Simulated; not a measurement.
FeB (Cmcm); free moments from the typed start.

```xyz
4
Lattice="1.4525 -3.7919 0.0000 1.4525 3.7919 0.0000 0.0000 0.0000 2.9208" Properties=species:S:1:pos:R:3 pbc="T T T"
Fe    1.4525   -2.6864    2.1906
Fe    1.4525    2.6864    0.7302
B     1.4525   -0.5052    2.1906
B     1.4525    0.5052    0.7302
```

Geometry: a structure from the Materials Project; nothing is relaxed.

Settings: LDA, 10×10×10 k mesh, Fermi–Dirac smearing of 0.05 eV. PAW means the program on its default frozen-core files. Site moments are integrated in spheres about the atoms. Start moments (μB): Fe1 3, Fe2 3.

The self-consistent cycle went as follows.

| iteration | Harris–Foulkes energy less the last (meV) | density residual (eV) | M (μB) | ∫|m| (μB) |
| --- | --- | --- | --- | --- |
| 1 | -624.511 | 6.0e+00 | 4.0318 | 4.3452 |
| 2 | 209.202 | 6.6e-01 | 3.9164 | 4.2920 |
| 3 | 208.453 | 2.4e-01 | 3.7485 | 4.1215 |
| 4 | 8.926 | 9.3e-02 | 3.1491 | 3.4902 |
| 5 | -37.755 | 2.6e-01 | 2.8286 | 3.1481 |
| 6 | 1.206 | 1.6e-03 | 2.7522 | 3.0221 |
| 7 | -0.250 | 2.0e-03 | 2.7670 | 3.0308 |
| 8 | -0.011 | 2.2e-05 | 2.7643 | 3.0256 |
| 9 | -0.002 | 1.3e-05 | 2.7635 | 3.0243 |
| 10 | 0.000 | 2.1e-07 | 2.7636 | 3.0243 |
| 11 | 0.000 | 1.1e-08 | 2.7636 | 3.0243 |

Site moments (μB): Fe1 1.38, Fe2 1.38, B3 -0.03, B4 -0.03. Cell moment 2.76 μB.

The PAW files were made with PBE; the program remakes their cores once for the run's functional and then keeps them frozen. The runs typed with the search for lower states off end where their start leads. These are results for the start and cell typed. The real compound can order otherwise, in a larger cell, or not at all, since semilocal functionals at zero temperature often overstate magnetism.

The run behind this (4 atoms in its input) took 19 s (wall time) on 2 threads of Intel Xeon Platinum 8259CL (Skylake/Cascade Lake), with a peak memory of 0.51 GiB. Launch command: `dft run input.yaml --threads 2 --pin off --max-ram 6144MiB --backend cpu --events-out ev --progress --plain --runs-dir out`. The host was shared with other jobs. The program was a development build.
